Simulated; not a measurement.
## Formation energy of AgO

Method: PBEsol, scalar-relativistic; no spin polarisation; PAW, 420 eV, Γ-centred 10×10×6 mesh, 0.05 eV Gaussian smearing; PAW files: the program's generated set soft_2.

The chain of runs began from a cell as deposited in COD, expanded in volume. The relaxation changed the space group from C2/c to Cccm (read at 0.02 Å), so the results may not describe the measured structure. At a tolerance of 0.15 Å the relaxed cell reads as P4_2/mmc.

It takes space group Cccm (No. 66, orthorhombic). Conventional cell: a = 4.534 Å, b = 4.582 Å, c = 5.494 Å, α = 90.00°, β = 90.00°, γ = 90.00°. Ag (site symmetry 2/m) has 4 O at 2.12 Å as nearest neighbours. O (site symmetry 222) has 4 Ag at 2.12 Å as nearest neighbours. (Shells end 15 % past the nearest neighbour.)

The elements were computed in their standard states (gases as isolated molecules) with the same datasets, cutoff and functional. Absolute energies hang on the potentials; compare differences alone.

Energy of the relaxed cell (4 atoms, smearing extrapolated to zero): -16161.535 eV. Elements, in eV/atom: Ag -7522.250, O -558.283.

Q: What is the formation energy?

A: [-16161.535 − (2 × -7522.250 + 2 × -558.283)] / 4 = -0.12 eV/atom, or -11 kJ per mole of atoms.

The value is for 0 K, without zero-point energy and without any correction for the binding of gas molecules. Uncorrected semilocal values for oxides, chalcogenides and halides often miss by tenths of an eV an atom. A negative value shows stability against the elements alone, not against other compounds or structures.

Run time: the PBEsol single point behind this (4 atoms in its input) took 30 s on 4 threads (processor not recorded). The program was a development build.
